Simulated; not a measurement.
input.yaml

```yaml
crystal:
  lattice:
    - [-1.7345839995, 1.7345839995, 6.7181385615]
    - [1.7345839995, -1.7345839995, 6.7181385615]
    - [1.7345839995, 1.7345839995, -6.7181385615]
  atoms:
    - { symbol: Na, position: [0.3237169457, 0.3237169457, 0.0] }
    - { symbol: Na, position: [0.6762830543, 0.6762830543, 0.0] }
    - { symbol: Hg, position: [0.0, 0.0, 0.0] }
    - { symbol: O, position: [0.1483110646, 0.1483110646, 0.0] }
    - { symbol: O, position: [0.8516889354, 0.8516889354, 0.0] }
basis:
  ecutwfc: 420
kpoints:
  mp_grid: { grid: [12, 12, 12] }
  band_path:
    path:
      - [[0.0, 0.0, 0.0], [0.0, 0.0, 0.5], [0.25, 0.25, 0.25], [0.0, 0.5, 0.0], [0.0, 0.0, 0.0], [0.5, 0.5, -0.5], [0.26666605, 0.73333395, -0.26666605]]
      - [[-0.26666605, 0.26666605, 0.26666605], [0.0, 0.0, 0.0]]
      - [[0.0, 0.0, 0.5], [-0.03333211, 0.03333211, 0.5]]
      - [[0.5, 0.5, -0.03333211], [0.5, 0.5, -0.5]]
    npoints: 14
hamiltonian:
  xc: pbesol
scf:
  occupations: { method: gaussian, width: 0.02 }
  n_extra_bands: 12
output:
  forces: true
  stress: true
  eigenvalues: true
  populations: true
  dos: { projected: true, de: 0.02, nscf_kmesh: { grid: [18, 18, 18] } }
  bader: true
```

Launched with
```bash
dft run input.yaml --threads 1 --pin off --max-ram 2560MiB --backend cpu --events-out ev --progress --plain --runs-dir out
```

These are results of DFT PBEsol, scalar-relativistic, plane waves, PAW, not measurements.

Part of what the program printed, abridged (iterations and final results):

```
SCF iter   1: F=—  HF=-17741.845604 eV  |F-HF|=—  |Δ(HF+E_count)|=         —  Δρ=1.15e-2  dr2=9.77e-2  ethr=1.77e-3  ⟨swp⟩=6.1  Hψ=25465  notcnv=0  defer=140
SCF iter   2: F=—  HF=-17741.827882 eV  |F-HF|=—  |Δ(HF+E_count)|=   1.77e-2  Δρ=4.72e-3  dr2=1.67e-2  ethr=1.95e-4  ⟨swp⟩=2.0  Hψ=10547  notcnv=0  defer=817
SCF iter   3: F=—  HF=-17741.824323 eV  |F-HF|=—  |Δ(HF+E_count)|=   3.56e-3  Δρ=7.90e-4  dr2=4.21e-4  ethr=3.34e-5  ⟨swp⟩=2.0  Hψ=7934  notcnv=0  defer=819
SCF iter   4: F=—  HF=-17741.824343 eV  |F-HF|=—  |Δ(HF+E_count)|=   1.95e-5  Δρ=2.65e-4  dr2=4.31e-5  ethr=8.42e-7  ⟨swp⟩=2.4  Hψ=8543  notcnv=0  defer=819
SCF iter   5: F=—  HF=-17741.824578 eV  |F-HF|=—  |Δ(HF+E_count)|=   2.36e-4  Δρ=5.27e-5  dr2=2.04e-6  ethr=8.62e-8  ⟨swp⟩=2.4  Hψ=8607  notcnv=0  defer=819
SCF iter   6: F=—  HF=-17741.824579 eV  |F-HF|=—  |Δ(HF+E_count)|=   8.14e-7  Δρ=1.69e-5  dr2=2.18e-7  ethr=4.07e-9  ⟨swp⟩=2.1  Hψ=8044  notcnv=0  defer=819
SCF iter   7: F=-17741.824579 eV  HF=-17741.824579 eV  |F-HF|=5.18e-9  |Δ(HF+E_count)|=   2.89e-7  Δρ=2.93e-6  dr2=7.37e-9  ethr=2.00e-10  ⟨swp⟩=9.3  Hψ=29432  notcnv=0
SCF 1 converged in 7 iterations: F = -17741.824579 eV  dr2 = 7.37e-9
SCF converged after 7 iterations
Free energy (F): -17741.824579 eV
Harris-Foulkes:  -17741.824579 eV  (|F-HF|=5.18e-9)
Internal energy: -17741.824579 eV  (E = F + TS)
E sigma→0 (E₀):  -17741.824579 eV
Fermi energy:    6.719549 eV
--- Per-component energies (eV) ---
  E_band       = -915.262617
  E_kinetic    = 1191.457743
  E_local      = -6159.838301  (includes V_loc(G=0)·N_el)
  E_nonlocal   = 404.030424
  E_hartree    = 2393.356422
  E_xc         = -441.446414
  E_vxc        = -547.890375  (∫ρ·V_xc dr)
  E_paw        = -10609.908642  (= ΣΔE_a)
  E_vpaw       = -589.741238  (= ΣTr[D̂ρ^β])
  E_aug_tail   = 0.005529  (compensation charges beyond the density's cutoff)
  E_ewald      = -4519.989955
  E_core_change = 0.508615  (= ΣΔE_core)
  E_smearing   =  0.000000  (= −TS)
--- Forces (eV/Å), atoms counted from 1 ---
  atom   1  Na     0.00000000     0.00000000     0.01176479
  atom   2  Na     0.00000000     0.00000000    -0.01176479
  atom   3  Hg     0.00000000     0.00000000     0.00000000
  atom   4  O      0.00000000     0.00000000    -0.32091194
  atom   5  O      0.00000000     0.00000000     0.32091194
--- Stress (GPa, compression-positive) ---
       -1.884995       0.000000       0.000000
        0.000000      -1.884995       0.000000
        0.000000       0.000000      -4.529022
  P = ⅓ Tr σ = -2.7663 GPa (-27.663 kbar)
--- Band table (eV; the first three rows and the last of 163) ---
  k-point 0: bands = ["-108.5265", "-57.0040", "-56.8595", "-56.8595", "-43.5263", "-43.5132", "-15.7104", "-15.6561", "-15.5917", "-15.5917", "-15.5460", "-15.5460", "-10.7073", "-10.0040", "-1.1772", "-0.7064", "-0.3752", "-0.3752", "0.0948", "0.6567", "3.8056", "5.1377", "5.1377", "5.7008", "5.7008", "7.5810", "11.0997", "12.6292", "15.3764", "15.3764", "15.8525", "16.7416", "17.3807", "19.3551", "20.7329", "20.7329", "21.0710"]
  k-point 1: bands = ["-108.5265", "-57.0039", "-56.8599", "-56.8599", "-43.5256", "-43.5133", "-15.7095", "-15.6634", "-15.5952", "-15.5870", "-15.5545", "-15.5480", "-10.6815", "-9.9865", "-1.1362", "-0.6501", "-0.4071", "-0.3989", "0.0584", "0.7960", "3.8125", "4.9486", "5.0686", "5.6234", "5.6313", "7.7699", "11.3761", "12.6584", "14.4191", "14.5033", "15.8629", "17.8123", "18.2611", "19.3840", "20.0985", "20.6710", "21.4020"]
  k-point 2: bands = ["-108.5264", "-57.0037", "-56.8609", "-56.8609", "-43.5236", "-43.5138", "-15.7073", "-15.6759", "-15.6048", "-15.5797", "-15.5746", "-15.5532", "-10.6177", "-9.9446", "-1.0342", "-0.4878", "-0.4874", "-0.4632", "-0.0505", "1.2193", "3.8271", "4.5709", "4.8806", "5.4519", "5.4572", "8.1497", "12.1342", "12.5049", "13.1252", "13.6621", "15.8501", "19.0274", "19.0335", "19.1836", "19.5671", "20.2712", "20.7723"]
  k-point 162: bands = ["-108.5265", "-57.0040", "-56.8595", "-56.8595", "-43.5263", "-43.5132", "-15.7091", "-15.6591", "-15.5917", "-15.5917", "-15.5461", "-15.5461", "-10.5951", "-10.1352", "-1.0334", "-0.7065", "-0.3733", "-0.3733", "0.0948", "0.7744", "3.1295", "5.0042", "5.0042", "5.8579", "5.8579", "8.9733", "9.6861", "14.3303", "14.7318", "15.2976", "15.2976", "15.8529", "17.6784", "19.2708", "20.2189", "20.6726", "20.6726"]
--- Löwdin populations: 5 sites ---
  site symbol q [e]
     0     Na      8.3330
     1     Na      8.3330
     2     Hg     18.9065
     3      O      7.0586
     4      O      7.0586
  spilling = 0.006206 (of n_electrons = 50.000000)
--- Bader charges: 5 sites ---
  site symbol charge [e]  shift [e]
     0     Na      0.8543     0.0004
     1     Na      0.8543     0.0004
     2     Hg      0.5947     0.0029
     3      O     -1.1516     0.0010
     4      O     -1.1516     0.0010
  estimated error of the sums over rays = 2.2e-4 e
```

Self-consistency was reached.

Time: 56 s on 1 thread of AMD EPYC 9R45 96-Core Processor (Zen 5), with other jobs on the host, peak memory 1 GiB.

Spin–orbit coupling is left out, which can shift energies with elements as heavy as these.